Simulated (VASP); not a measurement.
HfRu:

```
Hf Ru
1.0
     3.23300    0.00000    0.00000
     0.00000    3.23300    0.00000
     0.00000    0.00000    3.23300
Hf Ru
1 1
Direct
  0.00000 0.00000 0.00000
  0.50000 0.50000 0.50000
```

| Item | Value |
| --- | --- |
| Program | VASP 6.6.1 |
| Task | single point |
| Functional | r2SCAN |
| Potentials or basis | VASP PAW PBE potentials, release 64 (Hf, Ru) |
| Cutoff | 900 eV |
| k mesh | 17 × 17 × 17 |
| Occupations | methfessel-paxton, width 0.1 eV |
| Spin | no spin polarisation |

On this cell: pressure -3.6 GPa; largest force zero by symmetry; band gap on the k mesh none (metal or under the smearing width).

The same run follows on a disturbed copy (grid = ENCUT=900 k=17x17x17 ISMEAR=1 SIGMA=0.1 PREC=Accurate EDIFF=1e-08 LREAL=False ADDGRID=False LASPH=True; atoms moved at random, drawn with an rms of 0.1 Å):

```xyz
2
Lattice="3.2330 0.0000 0.0000 0.0000 3.2330 0.0000 0.0000 0.0000 3.2330" Properties=species:S:1:pos:R:3 pbc="T T T"
Hf    0.0253    0.0671    0.0241
Ru    1.6485    1.6604    1.7063
```

Problem. What does the disturbed cell give?

Solution. The energy (extrapolated to zero smearing) moves by +7.1 meV/atom; pressure -3.3 GPa; largest force 0.409 eV/Å; band gap on the k mesh none (metal or under the smearing width).

Forces on the atoms (eV/Å):
```
Hf   0.039 -0.136  0.383
Ru  -0.039  0.136 -0.383
```

Stress tensor (GPa, compression positive):
```
-3.28 -0.01  0.02
-0.01 -3.29 -0.06
 0.02 -0.06 -3.37
```

Caveats: the PAW data sets were made with another functional, which shifts forces and pressure a little.

Of two timed runs behind this (r2SCAN single point; inputs of 2 atoms), the shorter took 4.2 min of wall time and the longer 62 min, on one MPI rank of Intel Xeon 6975P-C (Granite Rapids). Launch command: `mpirun -np 1 vasp_std > vasp.out`. The hosts were shared, so the times are rough.
